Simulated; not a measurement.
# CaZn2Sb2 (P-3m1): a series of runs

Runs on CaZn2Sb2. Level: LDA. Tasks: relaxation of cell and atoms.

Everything below comes from runs of the program. Logs are shortened: lines on timing, memory, paths and dates and some standing lists are left out, and cuts for length are marked.

**1. The crystal as given**

Symmetry: P-3m1, No. 164, trigonal system. The conventional cell has a = 4.441 Å, b = 4.441 Å, c = 7.464 Å, α = 90.00°, β = 90.00°, γ = 120.00°. Sb (site symmetry 3m) is surrounded by 4 Zn at 2.70 to 2.79 Å. Zn (site symmetry 3m) has 4 Sb at 2.70 to 2.79 Å as nearest neighbours. Around Ca (site symmetry -3m) lie 6 Sb at 3.20 Å.

**2. Relaxation of cell and atoms, LDA, target pressure 5 GPa, at which the enthalpy is minimised**

input.yaml reads:

```yaml
crystal:
  lattice:
    - [4.441, 0.0, 0.0]
    - [-2.2205, 3.8460188182, 0.0]
    - [0.0, 0.0, 7.464]
  atoms:
    - { symbol: Sb, position: [0.6666666667, 0.3333333333, 0.7429] }
    - { symbol: Sb, position: [0.3333333333, 0.6666666667, 0.2571] }
    - { symbol: Zn, position: [0.6666666667, 0.3333333333, 0.3693] }
    - { symbol: Zn, position: [0.3333333333, 0.6666666667, 0.6307] }
    - { symbol: Ca, position: [0.0, 0.0, 0.0] }
hamiltonian:
  xc: lda
  pseudopotentials: { kind: paw }
kpoints:
  mp_grid: { grid: [5, 5, 3] }
scf:
  occupations: { method: fermi_dirac, width: 0.05 }
output:
  forces: true
  stress: true
  eigenvalues: true
relax:
  f_tol: 0.01
  max_steps: 40
  cell: { stress_tol: 0.05, p_target: 5.0 }
```

Potentials or basis: built-in PAW.

Launch:

```console
> dft run input.yaml --threads 2 --pin off --max-ram 5632MiB --backend cpu --events-out ev --progress --plain --runs-dir out
```

What it wrote:

```text
Warning: RAYON_NUM_THREADS=2 ignored (pool sized by the plan → 2); use --threads N
Engine: dft, aarch64-unknown-linux-gnu
Pseudopotentials: kind: paw
Pseudopotential: Sb, paw, valence charge 15, recommended cutoff 420 eV (normal), Sb.paw
Pseudopotential: Zn, paw, valence charge 12, recommended cutoff 420 eV (normal), Zn.paw
Pseudopotential: Ca, paw, valence charge 10, recommended cutoff 420 eV (normal), Ca.paw
Functional definition: SPW92
  exchange = slater_x
  correlation = pw_c
Crystal: 5 atoms, lattice volume = 127.486 Å³
Basis set: ecut = 420 eV, 2539 PW (Γ)
Bands: 39, of which v1, the nominal top of the filled ones, is band 32 counted from 1 (31 counted from 0)
Symmetry: 12 space group operations
Space group: P-3m1 (ITA 164), of the structure as read, at distance tolerance 5.0e-5 Å
k-points: 12 of 75
Non-local potential: Sb, projectors of the file, l = 0: 2, l = 1: 2, l = 2: 2, l = 3: 2
Non-local potential: Zn, projectors of the file, l = 0: 2, l = 1: 2, l = 2: 3, l = 3: 1
Non-local potential: Ca, projectors of the file, l = 0: 3, l = 1: 2, l = 2: 2
PAW form: soft (Blöchl's): semilocal exchange-correlation on the pseudo side does not see the compensation charge
PAW frozen core: Sb, regenerated for the run's functional, and the local potential with it (the file was generated under x = pbe(κ = 0.804, μ = 0.2195149727645171), c = pbe(β = 0.06672455060314922))
PAW frozen core: Zn, regenerated for the run's functional, and the local potential with it (the file was generated under x = pbe(κ = 0.804, μ = 0.2195149727645171), c = pbe(β = 0.06672455060314922))
PAW frozen core: Ca, regenerated for the run's functional, and the local potential with it (the file was generated under x = pbe(κ = 0.804, μ = 0.2195149727645171), c = pbe(β = 0.06672455060314922))
PAW one-centre angular grid: Sb, 590 points (default); XC on 64 Gauss nodes
PAW one-centre angular grid: Zn, 590 points (default); XC on 64 Gauss nodes
PAW one-centre angular grid: Ca, 110 points (default); XC on 64 Gauss nodes
Initial density: superposition of atomic densities (neutral atoms: chi_scale 0, normalization atom), corrected by the library's trained network
Initial wavefunctions: pseudopotential atomic-orbital guess
Functional: x = slater, c = lda
SCF iter   1: F=—  HF=-20938.908345 eV  |F-HF|=—  |Δ(HF+E_count)|=         —  Δρ=6.41e-3  dr2=3.44e-2  ethr=1.77e-3  ⟨swp⟩=9.2  Hψ=2357  notcnv=0  defer=1
preconditioner: auto → Resta (q_TF=auto, 2.432 Å⁻¹)  ε∞=6.0  [insulator: Δε(μ)=0.255 eV  Ē_g=8.788 eV  σ=0.050 eV  W_gap=0.86  n_scr=34 (ndim 8)  ℏωp=19.7 eV  f_vac=0.028  D(μ)=0.16/eV (n_scr^D=0)  ε∞_Penn≈6.0]
SCF iter   2: F=—  HF=-20938.902602 eV  |F-HF|=—  |Δ(HF+E_count)|=   5.74e-3  Δρ=2.88e-3  dr2=6.76e-3  ethr=5.38e-5  ⟨swp⟩=2.7  Hψ=927  notcnv=0  defer=18
SCF iter   3: F=—  HF=-20938.902100 eV  |F-HF|=—  |Δ(HF+E_count)|=   5.02e-4  Δρ=1.42e-3  dr2=1.45e-3  ethr=1.06e-5  ⟨swp⟩=2.2  Hψ=679  notcnv=0  defer=18
SCF iter   4: F=—  HF=-20938.901603 eV  |F-HF|=—  |Δ(HF+E_count)|=   4.97e-4  Δρ=4.06e-4  dr2=2.42e-4  ethr=2.26e-6  ⟨swp⟩=2.0  Hψ=606  notcnv=0  defer=18
[... 84 lines left out ...]
Entropy (-TS):   -0.006879 eV (-1.376 meV/atom)
Fermi energy:    10.621686 eV
--- Per-component energies (eV) ---
  E_band       = -351.775342
  E_kinetic    = 968.876986
  E_local      = -7364.101106  (includes V_loc(G=0)·N_el)
  E_nonlocal   = 2032.927925
  E_hartree    = 3171.666102
  E_xc         = -687.618455
  E_vxc        = -479.023162  (∫ρ·V_xc dr)
  E_paw        = -13182.387968  (= ΣΔE_a)
  E_vpaw       = -1853.787369  (= ΣTr[D̂ρ^β])
  E_aug_tail   = -0.000747  (compensation charges beyond the density's cutoff)
  E_ewald      = -5882.738356
  E_core_change = 4.515095  (= ΣΔE_core)
  E_smearing   = -0.006879  (= −TS)
  E_closure    = 0.000000  (closes the sum)
  Σ components = -20938.867403   (vs F -20938.867403, Δ=0.00e0)
--- Forces (eV/Å), atoms counted from 1 ---
  atom   1  Sb    -0.00000000     0.00000000     0.00042634
  atom   2  Sb     0.00000000    -0.00000000    -0.00042634
  atom   3  Zn     0.00000000     0.00000000    -0.00079167
  atom   4  Zn    -0.00000000    -0.00000000     0.00079167
  atom   5  Ca     0.00000000    -0.00000000     0.00000000
  max |Σ_I F_I| component: 1.08e-19 eV/Å
--- Stress (GPa, compression-positive) ---
        5.003298       0.000000      -0.000000
        0.000000       5.003298       0.000000
       -0.000000       0.000000       5.005873
  P = ⅓ Tr σ = 5.0042 GPa (50.042 kbar)
--- Band table (eV; the first three rows and the last of 12) ---
  k-point 0: bands = ["-30.2079", "-18.1904", "-18.1904", "-18.1894", "-18.1894", "-18.1634", "-18.1628", "-18.1499", "-18.1499", "-18.1467", "-18.1467", "-11.5872", "-11.4925", "-11.4925", "-1.3169", "0.1623", "2.4018", "2.4018", "2.4487", "2.4487", "2.6323", "2.6323", "2.7073", "2.7951", "2.8219", "2.8219", "4.6885", "8.8755", "8.8755", "10.4836", "10.7594", "10.7594", "10.9393", "12.1701", "12.5032", "12.5032", "12.6284", "13.4291", "13.4291"]
  k-point 1: bands = ["-30.2078", "-18.1921", "-18.1921", "-18.1876", "-18.1876", "-18.1632", "-18.1629", "-18.1495", "-18.1495", "-18.1471", "-18.1471", "-11.5876", "-11.4925", "-11.4925", "-1.0774", "-0.2214", "2.3955", "2.3955", "2.4516", "2.4516", "2.5357", "2.6371", "2.6371", "2.7242", "2.8190", "2.8190", "5.8582", "8.7900", "9.1914", "9.1914", "10.0506", "10.0506", "10.6742", "12.2565", "12.5202", "12.5202", "13.7792", "13.9402", "13.9402"]
  k-point 2: bands = ["-30.2066", "-18.1910", "-18.1898", "-18.1890", "-18.1870", "-18.1622", "-18.1616", "-18.1503", "-18.1498", "-18.1470", "-18.1457", "-11.5785", "-11.5204", "-11.4980", "-0.9667", "0.2977", "2.4004", "2.4354", "2.4716", "2.4885", "2.6022", "2.6225", "2.7126", "2.7483", "2.8148", "2.9230", "5.1449", "6.7519", "8.3182", "8.4640", "9.8081", "9.8686", "11.4359", "12.5253", "12.8618", "13.1903", "13.4106", "13.7826", "14.6588"]
  k-point 11: bands = ["-30.2041", "-18.1909", "-18.1888", "-18.1870", "-18.1848", "-18.1600", "-18.1593", "-18.1495", "-18.1482", "-18.1479", "-18.1460", "-11.5642", "-11.5577", "-11.5263", "0.2112", "0.4566", "2.5060", "2.5209", "2.5241", "2.5679", "2.5788", "2.6483", "2.6619", "2.7694", "2.9736", "3.0369", "4.5874", "4.9801", "6.5722", "7.6187", "8.1420", "8.7222", "11.9890", "12.2592", "13.3933", "13.6617", "13.8464", "14.3844", "14.7612"]
--- Relaxed structure (6 steps of the walk, 6 accepted, 1 SCFs on fresh bases) ---
  F+E_penalty+E_count = -20938.86740334 eV   max|allowed force component| = 7.917e-4 eV/Å   (the final SCF, on the basis selected at the relaxed cell)
  cell:  # Å, volume = 109.9677 Å³
    - [4.278085074931384, -3.172245291935408e-33, -2.2658894942395775e-33]
    - [-2.139042537465692, 3.7049303544416325, -1.5251166225199733e-17]
    - [-3.427457614617661e-33, -2.959806233035238e-17, 6.938024594197844]
  atoms:
    - { symbol: Sb, position: [0.6666666666666666, 0.33333333333333326, 0.7498524083769178] }
    - { symbol: Sb, position: [0.33333333333333326, 0.6666666666666665, 0.2501475916230822] }
    - { symbol: Zn, position: [0.6666666666666666, 0.33333333333333326, 0.36568737176919847] }
    - { symbol: Zn, position: [0.33333333333333326, 0.6666666666666665, 0.6343126282308016] }
    - { symbol: Ca, position: [1.0277013529872174e-34, 2.6289866706259036e-35, 0.0] }
```

It took 16 s on 2 threads of Arm Neoverse V2, shared host; peak memory 0.42 GiB.

What came out:

* Free energy: -20938.8674 eV
* Relaxed volume: 21.99 Å³/atom
* Relaxed cell: a = 4.278 Å, b = 4.278 Å, c = 6.938 Å, α = 90.00°, β = 90.00°, γ = 120.00°
* Space group after relaxing (to 0.05 Å): P-3m1 (No. 164)
* Energy change on relaxing (the enthalpy is what falls): +6.8 meV/atom
* Ionic steps: 7
* Pressure after relaxing: 5.0 GPa
* Band gap on the k mesh: none (metal or under the smearing width)

The path:
```csv
step,energy change (eV),largest force (eV/Å),volume (Å³)
1,0.0000,0.1789,127.49
2,0.0133,0.4047,111.56
3,0.0601,0.1981,109.21
4,0.0295,0.0233,110.03
5,0.0305,0.0146,109.99
6,0.0309,0.0005,109.97
7,0.0342,0.0008,109.97
```

Final structure:
```
Sb Zn Ca
1.0
     4.27809    0.00000    0.00000
    -2.13904    3.70493    0.00000
     0.00000    0.00000    6.93802
Sb Zn Ca
2 2 1
Direct
  0.66667 0.33333 0.74985
  0.33333 0.66667 0.25015
  0.66667 0.33333 0.36569
  0.33333 0.66667 0.63431
  0.00000 0.00000 0.00000
```

Caveat: the plane-wave basis is chosen anew once the cell has moved, so the energies of steps on either side of that aren't comparable; the PAW data sets come from PBE, with cores solved anew for the run's functional, which leaves a small shift of forces and pressure.

**3. Relaxation of cell and atoms, LDA, target pressure 10 GPa, at which the enthalpy is minimised**

input.yaml, as its differences from that of step 2:

```diff
@@ -25,2 +25,2 @@
   max_steps: 40
-  cell: { stress_tol: 0.05, p_target: 5.0 }
+  cell: { stress_tol: 0.05, p_target: 10.0 }
```

Potentials or basis: built-in PAW.

Launch:

```console
> dft run input.yaml --threads 2 --pin off --max-ram 5632MiB --backend cpu --events-out ev --progress --plain --runs-dir out
```

It took 20 s on 2 threads of Arm Neoverse V2, shared host; peak memory 0.42 GiB.

The run converged. Its results:

```
Free energy                                            : -20938.5767 eV
Relaxed volume                                         : 20.73 Å³/atom
Relaxed cell                                           : a = 4.203 Å, b = 4.203 Å, c = 6.776 Å, α = 90.00°, β = 90.00°, γ = 120.00°
Space group after relaxing (to 0.05 Å)                 : P-3m1 (No. 164)
Energy change on relaxing (the enthalpy is what falls) : +65.0 meV/atom
Ionic steps                                            : 8
Pressure after relaxing                                : 10.0 GPa
Band gap on the k mesh                                 : none (metal or under the smearing width)
```

Step by step:
```csv
step,energy change (eV),largest force (eV/Å),volume (Å³)
1,0.0000,0.1789,127.49
2,0.0325,0.4072,110.87
3,0.5023,0.2622,101.13
4,0.3036,0.0314,103.92
5,0.3195,0.0167,103.66
6,0.3204,0.0059,103.64
7,0.3206,0.0002,103.64
8,0.3249,0.0011,103.64
```

Final structure:
```xyz
5
Lattice="4.2026 0.0000 0.0000 -2.1013 3.6396 0.0000 0.0000 0.0000 6.7758" Properties=species:S:1:pos:R:3 pbc="T T T"
Sb    2.1013    1.2132    5.1063
Sb    0.0000    2.4264    1.6696
Zn    2.1013    1.2132    2.4812
Zn    0.0000    2.4264    4.2946
Ca    0.0000    0.0000    0.0000
```

Levels at points of the mesh, in eV from the Fermi level:
| k point | band 30 | band 31 | band 32 | band 33 | band 34 | band 35 |
| --- | --- | --- | --- | --- | --- | --- |
| (0.00, 0.00, 0.00) | -0.06 | 0.19 | 0.19 | 0.43 | 1.50 | 1.82 |

Caveat: the volume moved by over 15 %; the plane-wave basis is chosen anew once the cell has moved, so the energies of steps on either side of that aren't comparable; the PAW data sets come from PBE, with cores solved anew for the run's functional, which leaves a small shift of forces and pressure. Zero-point motion and thermal expansion aren't in these numbers.

**4. Relaxation of cell and atoms, LDA, target pressure 20 GPa, at which the enthalpy is minimised**

input.yaml, as its differences from that of step 3:

```diff
@@ -25,2 +25,2 @@
   max_steps: 40
-  cell: { stress_tol: 0.05, p_target: 10.0 }
+  cell: { stress_tol: 0.05, p_target: 20.0 }
```

Launch:

```console
> dft run input.yaml --threads 2 --pin off --max-ram 5632MiB --backend cpu --events-out ev --progress --plain --runs-dir out
```

It took 18 s on 2 threads of Arm Neoverse V2, shared host; peak memory 0.41 GiB.

Results (log left out):

| Quantity | Value |
| --- | --- |
| Free energy | -20937.7762 eV |
| Relaxed volume | 18.97 Å³/atom |
| Relaxed cell | a = 4.097 Å, b = 4.097 Å, c = 6.527 Å, α = 90.00°, β = 90.00°, γ = 120.00° |
| Space group after relaxing (to 0.05 Å) | P-3m1 (No. 164) |
| Energy change on relaxing (the enthalpy is what falls) | +225.1 meV/atom |
| Ionic steps | 7 |
| Pressure after relaxing | 20.0 GPa |
| Largest force after relaxing | 0.008 eV/Å |
| Band gap on the k mesh | none (metal or under the smearing width) |

Forces on the atoms (eV/Å):
```
Sb   0.000  0.000  0.001
Sb   0.000  0.000 -0.001
Zn   0.000  0.000 -0.008
Zn   0.000  0.000  0.008
Ca   0.000  0.000  0.000
```

Step by step:
| step | energy change (eV) | largest force (eV/Å) | volume (Å³) |
| --- | --- | --- | --- |
| 1 | 0.0000 | 0.1789 | 127.49 |
| 2 | 0.0485 | 0.4072 | 110.38 |
| 3 | 0.9311 | 0.2370 | 96.72 |
| 4 | 1.1904 | 0.0921 | 94.33 |
| 5 | 1.1149 | 0.0095 | 94.91 |
| 6 | 1.1200 | 0.0073 | 94.87 |
| 7 | 1.1254 | 0.0080 | 94.87 |

Final structure:
```yaml
crystal:
  lattice:
    - [4.09694, 0.00000, 0.00000]
    - [-2.04847, 3.54805, 0.00000]
    - [0.00000, 0.00000, 6.52653]
  atoms:
    - { symbol: Sb, position: [0.66667, 0.33333, 0.75871] }
    - { symbol: Sb, position: [0.33333, 0.66667, 0.24129] }
    - { symbol: Zn, position: [0.66667, 0.33333, 0.36624] }
    - { symbol: Zn, position: [0.33333, 0.66667, 0.63376] }
    - { symbol: Ca, position: [0.00000, 0.00000, 0.00000] }
```

Levels at points of the mesh, in eV from the Fermi level:
| k point | band 30 | band 31 | band 32 | band 33 | band 34 | band 35 |
| --- | --- | --- | --- | --- | --- | --- |
| (0.00, 0.00, 0.00) | 0.07 | 0.30 | 0.30 | 0.68 | 1.46 | 1.74 |

Caveat: the volume moved by over 15 %; the plane-wave basis is chosen anew once the cell has moved, so the energies of steps on either side of that aren't comparable; the PAW data sets come from PBE, with cores solved anew for the run's functional, which leaves a small shift of forces and pressure.

**5. Relaxation of cell and atoms, LDA, target pressure 30 GPa, at which the enthalpy is minimised**

input.yaml, as its differences from that of step 4:

```diff
@@ -25,2 +25,2 @@
   max_steps: 40
-  cell: { stress_tol: 0.05, p_target: 20.0 }
+  cell: { stress_tol: 0.05, p_target: 30.0 }
```

Potentials or basis: built-in PAW.

Launch:

```console
> dft run input.yaml --threads 2 --pin off --max-ram 5632MiB --backend cpu --events-out ev --progress --plain --runs-dir out
```

What it wrote:

```text
Warning: RAYON_NUM_THREADS=2 ignored (pool sized by the plan → 2); use --threads N
Engine: dft, aarch64-unknown-linux-gnu
Pseudopotentials: kind: paw
Pseudopotential: Sb, paw, valence charge 15, recommended cutoff 420 eV (normal), Sb.paw
Pseudopotential: Zn, paw, valence charge 12, recommended cutoff 420 eV (normal), Zn.paw
Pseudopotential: Ca, paw, valence charge 10, recommended cutoff 420 eV (normal), Ca.paw
Functional definition: SPW92
  exchange = slater_x
  correlation = pw_c
Crystal: 5 atoms, lattice volume = 127.486 Å³
[... 148 lines left out ...]
  k-point 2: bands = ["-26.2323", "-15.2035", "-15.2024", "-15.1962", "-15.1915", "-15.1624", "-15.1609", "-15.1333", "-15.1319", "-15.1223", "-15.1186", "-7.7706", "-7.6987", "-7.6317", "1.1219", "2.9058", "5.0155", "5.0818", "5.1216", "5.1529", "5.3505", "5.3756", "5.4809", "5.5393", "5.6454", "5.8338", "7.5832", "9.5864", "11.3586", "11.6589", "13.1196", "13.1665", "14.8837", "16.3347", "16.5198", "16.6269", "17.2998", "17.5783", "18.8471"]
  k-point 11: bands = ["-26.2251", "-15.2020", "-15.1995", "-15.1923", "-15.1836", "-15.1575", "-15.1547", "-15.1294", "-15.1268", "-15.1252", "-15.1186", "-7.8178", "-7.7130", "-7.7120", "2.6681", "3.0164", "5.1317", "5.1779", "5.1845", "5.2816", "5.2888", "5.4030", "5.4304", "5.5754", "5.8405", "5.9091", "7.1631", "7.7130", "9.2247", "10.6169", "11.1765", "11.8263", "15.3840", "16.0111", "17.0814", "17.2327", "17.9012", "18.0862", "18.8114"]
--- Relaxed structure (6 steps of the walk, 6 accepted, 1 SCFs on fresh bases) ---
  F+E_penalty+E_count = -20936.83031674 eV   max|allowed force component| = 7.387e-3 eV/Å   (the final SCF, on the basis selected at the relaxed cell)
  cell:  # Å, volume = 88.7397 Å³
    - [4.018454591984449, 1.586122645967704e-33, 9.06355797695831e-33]
    - [-2.0092272959922246, 3.4800837606127644, -3.487003685668416e-17]
    - [-1.0663201467699389e-32, -6.767256412434161e-17, 6.345552334959261]
  atoms:
    - { symbol: Sb, position: [0.6666666666666666, 0.3333333333333333, 0.7625395173439308] }
    - { symbol: Sb, position: [0.3333333333333333, 0.6666666666666666, 0.2374604826560692] }
    - { symbol: Zn, position: [0.6666666666666666, 0.3333333333333333, 0.36607793312305736] }
    - { symbol: Zn, position: [0.3333333333333333, 0.6666666666666666, 0.6339220668769426] }
    - { symbol: Ca, position: [1.834932681913589e-35, -5.870881940058442e-35, 1.452575257885188e-21] }
```

It took 18 s on 2 threads of Arm Neoverse V2, shared host; peak memory 0.42 GiB.

Results:

| Quantity | Value |
| --- | --- |
| Free energy | -20936.8303 eV |
| Relaxed volume | 17.75 Å³/atom |
| Relaxed cell | a = 4.018 Å, b = 4.018 Å, c = 6.346 Å, α = 90.00°, β = 90.00°, γ = 120.00° |
| Space group after relaxing (to 0.05 Å) | P-3m1 (No. 164) |
| Energy change on relaxing (the enthalpy is what falls) | +414.3 meV/atom |
| Ionic steps | 7 |
| Pressure after relaxing | 30.0 GPa |
| Largest force after relaxing | 0.007 eV/Å |
| Band gap on the k mesh | none (metal or under the smearing width) |

Forces on the atoms (eV/Å):
```
Sb   0.000  0.000  0.002
Sb   0.000  0.000 -0.002
Zn   0.000  0.000 -0.007
Zn   0.000  0.000  0.007
Ca   0.000  0.000  0.000
```

Step by step:
```tsv
step	energy change (eV)	largest force (eV/Å)	volume (Å³)
1	0.0000	0.1789	127.49
2	0.0552	0.4064	110.19
3	1.1043	0.5553	95.49
4	2.2364	0.0525	87.86
5	2.0506	0.0221	88.82
6	2.0652	0.0070	88.74
7	2.0713	0.0074	88.74
```

Final structure:
```xyz
5
Lattice="4.0185 0.0000 0.0000 -2.0092 3.4801 0.0000 0.0000 0.0000 6.3456" Properties=species:S:1:pos:R:3 pbc="T T T"
Sb    2.0092    1.1600    4.8387
Sb    0.0000    2.3201    1.5068
Zn    2.0092    1.1600    2.3230
Zn    0.0000    2.3201    4.0226
Ca    0.0000    0.0000    0.0000
```

Levels at points of the mesh, in eV from the Fermi level:
```
           k point  band 28  band 29  band 30  band 31  band 32  band 33  band 34  band 35  band 36  band 37
(0.00, 0.00, 0.00)    -2.37    -2.37     0.17     0.42     0.42     0.92     1.42     1.67     1.67     2.92
```

Caveat: the volume moved by over 15 %; the plane-wave basis is chosen anew once the cell has moved, so the energies of steps on either side of that aren't comparable; the PAW data sets come from PBE, with cores solved anew for the run's functional, which leaves a small shift of forces and pressure.

**6. Summary**

```csv
cell,target pressure (GPa),gap on the mesh (eV),pressure (GPa),largest force (eV/Å)
relaxed to 5 GPa,5,none,5.0,-
relaxed to 10 GPa,10,none,10.0,-
relaxed to 20 GPa,20,none,20.0,0.01
relaxed to 30 GPa,30,none,30.0,0.01
```

Alike in all rows: task relaxation of cell and atoms; level LDA; potentials or basis built-in PAW; no spin polarisation; k mesh 5 × 5 × 3; cutoff (eV) 420; smearing fermi-dirac 0.05 eV.

Caveats: the plane-wave basis is chosen anew once the cell has moved, so the energies of steps on either side of that aren't comparable; the PAW data sets come from PBE, with cores solved anew for the run's functional, which leaves a small shift of forces and pressure; the volume moved by over 15 % (some runs).

Total energies depend on the potentials used, so only differences within one code and one set of settings carry meaning.
